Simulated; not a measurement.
A crystal relaxed with r2SCAN in a PAW code has space group P2_1/c (No. 14) and a = 5.786 Å, b = 3.535 Å, c = 5.531 Å, β = 106.9°.

```
atom  site       x       y       z
  Xx    2a  0.0000  0.5000  0.5000
  Xx    2d  0.5000  0.5000  0.0000
   O    4e  0.7072  0.1690  0.2797
```

r2SCAN gives an indirect gap of 0.18 eV, from E to k = (0.266, 0.161, -0.346); the least direct gap is 0.46 eV at k = (1/3, 0, -1/6). The HSE06 gap is indirect, 0.88 eV (E to k = (0.266, 0.161, -0.346)), below the direct gap of 1.09 eV at Γ–A (0.50 of the way from Γ). Meshes: r2SCAN 6×8×6, HSE06 4×4×4.

**Question.** Which element is Xx?
A. Cu
B. Au
C. Li
D. Ag

**Answer.** D. Xx is Ag: AgO (P2_1/c) from a database structure. Around Ag lie 2 O at 2.13 Å; around Ag lie 4 O at 2.03 Å; around O lie 3 Ag at 2.03–2.13 Å.

No spin polarisation and no zero-point or thermal motion.

Spin-orbit coupling is left out.

Where an edge lies off the special points, it is a point of the mesh or the k point where a search put PBE's edge or least direct gap, reused for the other functionals, whose own edges may lie a little apart.

Coordinates of k points refer to the reciprocal vectors of the primitive cell of the runs.

The meshes of the hybrids are coarse, so their gaps aren't converged to the digits shown.

Wall time of the runs with 8 atoms in the input: PBE band structure, 3.9 s; r2SCAN single point, 8 s; PBE relaxation, 15 s; r2SCAN relaxation, 18 s; HSE06 single point, 68 s. They ran on 4 threads of AMD EPYC 9R45 (Zen 5). This isn't a like-for-like benchmark. The hosts were shared, so the times are rough. The program was a development build.
